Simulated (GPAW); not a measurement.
# SiC (Moissanite 3C) (F-43m) in GPAW: settings compared, part 2 of 2

GPAW 26.7.0. The steps go on from the part before.

### Step 3. Electron localisation function, WC

Input file run.py:

```python
import spglib
from ase import Atoms
from ase.dft.bandgap import bandgap
from ase.io import read, write
from ase.units import Bohr, GPa
from gpaw import GPAW, PW, setup_paths
from gpaw.elf import elf_from_dft_calculation

setup_paths.insert(0, '.')

atoms = read('SiC.cif')
cell, positions, numbers = spglib.find_primitive(
    (atoms.cell[:], atoms.get_scaled_positions(), atoms.numbers), symprec=1e-4)
atoms = Atoms(numbers, cell=cell, scaled_positions=positions, pbc=True)

calc = GPAW(mode=PW(680),
            xc='WC',
            kpts={'size': (6, 6, 6), 'gamma': True},
            occupations={'name': 'fermi-dirac', 'width': 0.01},
            nbands=11,
            convergence={'density': 1e-05, 'energy': 1e-05},
            eigensolver='rmm-diis',
            random=True,
            maxiter=150,
            txt='gpaw.txt')
atoms.calc = calc
energy = atoms.get_potential_energy()
forces = atoms.get_forces()
stress = atoms.get_stress()
calc.write('gs.gpw')
write('result.traj', atoms)
print(f'Energy: {energy:.6f} eV')
print('Forces (eV/A):')
print(forces.round(4))
print('Stress (GPa):', (stress / GPa).round(3))
print('Fermi level:', round(calc.get_fermi_level(), 4), 'eV')
print(f'Gap: {bandgap(calc)[0]:.4f} eV, direct: {bandgap(calc, direct=True)[0]:.4f} eV')

# fields on the real-space grid
write('density.cube', atoms, data=calc.get_pseudo_density() * Bohr**3)
write('potential.cube', atoms, data=calc.get_electrostatic_potential())
write('elf.cube', atoms, data=elf_from_dft_calculation(calc).data)
```

Input file SiC.cif:

```cif
data_SiC
_cell_length_a 4.35800000
_cell_length_b 4.35800000
_cell_length_c 4.35800000
_cell_angle_alpha 90.00000000
_cell_angle_beta 90.00000000
_cell_angle_gamma 90.00000000
_space_group_name_H-M_alt 'F-43m'
_space_group_name_Hall 'F -4 2 3'
_space_group_IT_number 216
loop_
_space_group_symop_operation_xyz
'x,y,z'
'y,-x,-z'
'-x,-y,z'
'-y,x,-z'
'x,-y,-z'
'y,x,z'
'-x,y,-z'
'-y,-x,z'
'z,x,y'
'-z,y,-x'
'z,-x,-y'
'-z,-y,x'
'-z,x,-y'
'z,y,x'
'-z,-x,y'
'z,-y,-x'
'y,z,x'
'-x,-z,y'
'-y,z,-x'
'x,-z,-y'
'-y,-z,x'
'x,z,y'
'y,-z,-x'
'-x,z,-y'
'x,y+1/2,z+1/2'
'y,-x+1/2,-z+1/2'
'-x,-y+1/2,z+1/2'
'-y,x+1/2,-z+1/2'
'x,-y+1/2,-z+1/2'
'y,x+1/2,z+1/2'
'-x,y+1/2,-z+1/2'
'-y,-x+1/2,z+1/2'
'z,x+1/2,y+1/2'
'-z,y+1/2,-x+1/2'
'z,-x+1/2,-y+1/2'
'-z,-y+1/2,x+1/2'
'-z,x+1/2,-y+1/2'
'z,y+1/2,x+1/2'
'-z,-x+1/2,y+1/2'
'z,-y+1/2,-x+1/2'
'y,z+1/2,x+1/2'
'-x,-z+1/2,y+1/2'
'-y,z+1/2,-x+1/2'
'x,-z+1/2,-y+1/2'
'-y,-z+1/2,x+1/2'
'x,z+1/2,y+1/2'
'y,-z+1/2,-x+1/2'
'-x,z+1/2,-y+1/2'
'x+1/2,y,z+1/2'
'y+1/2,-x,-z+1/2'
'-x+1/2,-y,z+1/2'
'-y+1/2,x,-z+1/2'
'x+1/2,-y,-z+1/2'
'y+1/2,x,z+1/2'
'-x+1/2,y,-z+1/2'
'-y+1/2,-x,z+1/2'
'z+1/2,x,y+1/2'
'-z+1/2,y,-x+1/2'
'z+1/2,-x,-y+1/2'
'-z+1/2,-y,x+1/2'
'-z+1/2,x,-y+1/2'
'z+1/2,y,x+1/2'
'-z+1/2,-x,y+1/2'
'z+1/2,-y,-x+1/2'
'y+1/2,z,x+1/2'
'-x+1/2,-z,y+1/2'
'-y+1/2,z,-x+1/2'
'x+1/2,-z,-y+1/2'
'-y+1/2,-z,x+1/2'
'x+1/2,z,y+1/2'
'y+1/2,-z,-x+1/2'
'-x+1/2,z,-y+1/2'
'x+1/2,y+1/2,z'
'y+1/2,-x+1/2,-z'
'-x+1/2,-y+1/2,z'
'-y+1/2,x+1/2,-z'
'x+1/2,-y+1/2,-z'
'y+1/2,x+1/2,z'
'-x+1/2,y+1/2,-z'
'-y+1/2,-x+1/2,z'
'z+1/2,x+1/2,y'
'-z+1/2,y+1/2,-x'
'z+1/2,-x+1/2,-y'
'-z+1/2,-y+1/2,x'
'-z+1/2,x+1/2,-y'
'z+1/2,y+1/2,x'
'-z+1/2,-x+1/2,y'
'z+1/2,-y+1/2,-x'
'y+1/2,z+1/2,x'
'-x+1/2,-z+1/2,y'
'-y+1/2,z+1/2,-x'
'x+1/2,-z+1/2,-y'
'-y+1/2,-z+1/2,x'
'x+1/2,z+1/2,y'
'y+1/2,-z+1/2,-x'
'-x+1/2,z+1/2,-y'
loop_
_atom_site_label
_atom_site_type_symbol
_atom_site_symmetry_multiplicity
_atom_site_Wyckoff_symbol
_atom_site_fract_x
_atom_site_fract_y
_atom_site_fract_z
_atom_site_occupancy
Si1 Si 4 a 0.0000000000 0.0000000000 0.0000000000 1
C1 C 4 c 0.2500000000 0.2500000000 0.2500000000 1
```

Potentials or basis: PAW data sets generated in the run's folder for this functional, pw.

Command:

```console
> gpaw-setup -f WC C Si
> OMP_NUM_THREADS=1 python run.py
```

gpaw.txt:

```text
__  _  _
 | _ |_)|_||  |
 |__||  | ||/\| - 26.7.0

Input parameters:
  mode=PW(ecut=680.0),
  convergence={'density': 1e-05, 'energy': 1e-05},
  eigensolver=RMMDIIS(niter=1, diis_steps=1, max_buffer_mem=209715200, trial_step=None),
  kpts=MonkhorstPack(size=(6, 6, 6), gamma=True),
  maxiter=150,
  nbands=11,
  occupations=Occupations(name='fermi-dirac', width=0.01),
  random=True,
  xc=XC(name='WC')
Initializing wave functions with random numbers

           C
       Si

Atoms  # Å, Bohr magnetons
|   | symbol |        x |        y |        z |    initial magnetic moments |
|---|--------|----------|----------|----------|-----------------------------|
| 0 |     Si | 0.000000 | 0.000000 | 0.000000 | ( 0.0000,  0.0000,  0.0000) |
| 1 |      C | 1.089500 | 1.089500 | 1.089500 | ( 0.0000,  0.0000,  0.0000) |

Unit cell  # Å
| periodic |        x |        y |        z |  lengths |    angles |
|----------|----------|----------|----------|----------|-----------|
|      yes | 0.000000 | 2.179000 | 2.179000 | 3.081571 | 60.000000 |
|      yes | 2.179000 | 0.000000 | 2.179000 | 3.081571 | 60.000000 |
|      yes | 2.179000 | 2.179000 | 0.000000 | 3.081571 | 60.000000 |

Number of symmetries: 24
Symmetry operations  # r_c * U_cc + t_c -> r_c
|    | kind |            matrix            |
|----|------|------------------------------|
|  0 |  E   |  1, 0, 0,  0, 1, 0,  0, 0, 1 |
|  1 |  σ   |  1, 0, 0,  0, 0, 1,  0, 1, 0 |
|  2 |  σ   |  1, 0,-1,  0, 1,-1,  0, 0,-1 |
|  3 |  C3  |  1, 0,-1,  0, 0,-1,  0, 1,-1 |
|  4 |  C3  |  1,-1, 0,  0,-1, 1,  0,-1, 0 |
|  5 |  σ   |  1,-1, 0,  0,-1, 0,  0,-1, 1 |
|  6 |  σ   |  0, 1, 0,  1, 0, 0,  0, 0, 1 |
|  7 |  C3  |  0, 1, 0,  0, 0, 1,  1, 0, 0 |
|  8 |  C2  |  0, 1,-1,  1, 0,-1,  0, 0,-1 |
|  9 |  S4  |  0, 1,-1,  0, 0,-1,  1, 0,-1 |
| 10 |  C3  |  0, 0, 1,  1, 0, 0,  0, 1, 0 |
| 11 |  σ   |  0, 0, 1,  0, 1, 0,  1, 0, 0 |
| 12 |  S4  |  0, 0,-1,  1, 0,-1,  0, 1,-1 |
| 13 |  C3  |  0, 0,-1,  0, 1,-1,  1, 0,-1 |
| 14 |  S4  |  0,-1, 1,  1,-1, 0,  0,-1, 0 |
| 15 |  C2  |  0,-1, 1,  0,-1, 0,  1,-1, 0 |
| 16 |  C3  |  0,-1, 0,  1,-1, 0,  0,-1, 1 |
| 17 |  S4  |  0,-1, 0,  0,-1, 1,  1,-1, 0 |
| 18 |  S4  | -1, 1, 0, -1, 0, 1, -1, 0, 0 |
| 19 |  C3  | -1, 1, 0, -1, 0, 0, -1, 0, 1 |
| 20 |  C3  | -1, 0, 1, -1, 1, 0, -1, 0, 0 |
| 21 |  S4  | -1, 0, 1, -1, 0, 0, -1, 1, 0 |
| 22 |  σ   | -1, 0, 0, -1, 1, 0, -1, 0, 1 |
| 23 |  C2  | -1, 0, 0, -1, 0, 1, -1, 1, 0 |

BZ-sampling:
  Number of BZ points: 216
  Number of IBZ points: 16

  Monkhorst-Pack size: [6, 6, 6]
[... 96 lines left out ...]
density mixing:
  MSR1-Mixer
  Pratt-step length: 0.05
  Maximum mixing coefficient: 0.75
  Old densities: 10
  SVD Regularization: 0.005
  Good broyden scale: 1.0
  Trust region scale: 1.0
  Backstep threshold: 4.0
  History deletion threshold: 6.0
  Fourier metric: weight=20.0, sigma=0.015

occupation numbers:
  Fermi-Dirac:
    width: 0.0100  # eV

poisson solver:
  ecut: 5440.0  # eV

xc functional:
  name: WC with 2 nearest neighbor stencil

convergence criteria:
- Maximum integral of absolute [dens]ity change: 1e-05 electrons / valence electron
- Maximum [total energy] change in last 3 cyles: 1e-05 eV / valence electron
- Maximum integral of absolute [eigenst]ate change: 4e-08 eV^2 / valence electron
maximum number of iterations: 150

SCF iterations
|iter     | |      energy | eigst |  dens |
|---------|-|-------------|-------|-------|
|iter:   1| |  795.828474 |       |       |
|iter:   2| |  132.414988 | +3.04 | -0.40 |
|iter:   3| |    6.525710 | +1.91 | -0.86 |
|iter:   4| |  -15.330443 | +1.03 | -0.73 |
|iter:   5| |  -17.013417 | -0.26 | -0.54 |
|iter:   6| |  -15.503906 | +0.39 | -0.61 |
|iter:   7| |  -15.786580 | -1.14 | -1.02 |
|iter:   8| |  -15.764816 | -0.90 | -1.12 |
|iter:   9| |  -15.759866 | -2.03 | -1.34 |
|iter:  10| |  -15.756015 | -3.06 | -1.42 |
|iter:  11| |  -15.758939 | -1.91 | -1.54 |
|iter:  12| |  -15.767745 | -2.55 | -1.64 |
|iter:  13| |  -15.743777 | -1.59 | -1.58 |
|iter:  14| |  -15.747561 | -3.54 | -2.34 |
|iter:  15| |  -15.747555 | -4.02 | -2.92 |
|iter:  16| |  -15.747565c| -5.44 | -3.38 |
|iter:  17| |  -15.747565c| -6.59 | -4.15 |
|iter:  18| |  -15.747565c| -7.45c| -4.46 |
|iter:  19| |  -15.747565c| -8.72c| -5.34c|

Converged in 19 steps
Energy contributions relative to reference atoms: (reference = -8905.142115)

Energy contributions:
  Kinetic:          16.088552
  Coulomb:         -13.645049
  Zero:             -0.012501
  External:          0.000000
  Xc:              -18.178568
  Entropy:          -0.000000
  Spinorbit:         0.000000
  ----------------------------
  Free energy:     -15.747565
  Extrapolated:    -15.747565

dipole moment: (-10.776007, -10.776007, -10.776007)  # |e|*Ang

Fermi level: 9.173
Eigenvalues  # (at kpt = [0.000, 0.000, 0.000])
| band index |      eig [eV] | occ [0-2] |
|------------|---------------|-----------|
|          0 |        -7.248 |     2.000 |
|          1 |         8.168 |     2.000 |
|          2 |         8.168 |     2.000 |
|          3 |         8.168 |     2.000 |
|          4 |        14.389 |     0.000 |
|          5 |        15.419 |     0.000 |
|          6 |        15.419 |     0.000 |
|          7 |        15.419 |     0.000 |
|          8 |        22.662 |     0.000 |
|          9 |        22.662 |     0.000 |
|         10 |        25.232 |     0.000 |

Gap: 1.268 eV
Transition (v -> c):
  (s=0, k=0, n=3, [0.00, 0.00, 0.00]) -> (s=0, k=12, n=4, [0.50, 0.50, 0.00])
Direct/indirect transitions are different
Direct gap: 4.473 eV
Transition at: (s=0, k=12, n=3, [0.50, 0.50, 0.00])

Forces  # eV/Ang
|        x |        y |        z |
|----------|----------|----------|
|  0.00000 | -0.00000 | -0.00000 |  # Si   0
| -0.00000 | -0.00000 | -0.00000 |  # C    1

Stress tensor  # eV/Ang^3
|         x |         y |         z |
|-----------|-----------|-----------|
| -0.006434 |  0.000000 | -0.000000 |
|  0.000000 | -0.006434 |  0.000000 |
| -0.000000 |  0.000000 | -0.006434 |

# Writing to gs.gpw (mode='')
```

What came out:

| Property | Result |
| --- | --- |
| Free energy | -15.7476 eV |
| Pressure | 1.0 GPa |
| Band gap on the k mesh | 1.27 eV, indirect (least direct gap 4.47 eV) |

Levels at points of the mesh, in eV from the valence-band top:
```
           k point  band 2  band 3  band 4  band 5  band 6  band 7
(0.00, 0.00, 0.00)    0.00    0.00    0.00    6.22    7.25    7.25
(0.50, 0.50, 0.00)   -7.83   -3.20   -3.20    1.27    4.21   13.95
(0.50, 0.50, 0.50)   -8.59   -1.06   -1.06    5.38    7.16    7.16
```

Caveat: the k mesh is coarse; the cutoff is short for stress and forces, so pressures can be off by a GPa or more.

### Step 4. Against experiment

Step 3. Against the measured gap of SiC, 2.4 eV (indirect; quoted in “Insight into the structural, elastic and electronic properties of a new orthorhombic 6O-SiC polytype”, 2020, pmc:7200658), the calculated 1.27 eV is off by -1.13 eV. The value is that of WC on a finite k mesh, which can miss the band edges, without temperature or zero-point motion. Semilocal functionals fall short of measured gaps as a rule.
